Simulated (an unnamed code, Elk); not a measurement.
**LuAs: Kohn–Sham core eigenvalues**

```
Lu As
1.0
     0.00000    2.83819    2.83819
     2.83819    0.00000    2.83819
     2.83819    2.83819    0.00000
Lu As
1 1
Cartesian
  2.8382 2.8382 2.8382
  0.0000 0.0000 0.0000
```

Atom numbers follow the list: Lu1, As2.

Structure from Materials Project entry mp-2017 (possibly hypothetical), not relaxed further.

Method: DFT, PBE, all-electron APW+lo, Dirac cores, scalar-relativistic bands in Elk 11.2.3 with local patches.

The runs use a Γ-centred 9×9×9 k mesh, Fermi–Dirac smearing of 0.0272 eV, R·Kmax = 8 on the mean sphere radius, lmax = 10, no spin polarisation; the unnamed code's LAPW agrees with Elk's plain run of this crystal in finding no gap (where the two part, Elk's levels and gaps are left out).

Levels are Kohn–Sham eigenvalues in eV below the Fermi level. Cores are solved by the Dirac equation on point nuclei, without Breit or QED terms; the bands are scalar-relativistic. These are initial-state values: measured binding energies are usually larger (except deep s levels of the heaviest atoms), while splittings and shifts carry over better.

As2 (sphere radius 2.28 bohr, 31.32 e inside): 1s 11709.6, 2s 1479.94, 2p1/2 1321.52, 2p3/2 1284.95, 3s 184.07, 3p1/2 130.86, 3p3/2 125.84

(1) List the core levels of Lu1.

(2) What are the spin–orbit splittings of the core shells of As2?

## Answers

(1) 1s 63160.6, 2s 10740.9, 2p1/2 10250.4, 2p3/2 9132.8, 3s 2430.4, 3p1/2 2213.8, 3p3/2 1975.35, 3d3/2 1608.08, 3d5/2 1556.03, 4s 480.03, 4p1/2 391.83, 4p3/2 337.58, 4d3/2 192.71, 4d5/2 182.81.

(2) 2p 36.6 eV, 3p 5.0 eV.

Wall times with 2 atoms in the input: unnamed code, 26 s, on one thread (processor not recorded). The unnamed code was a development build.
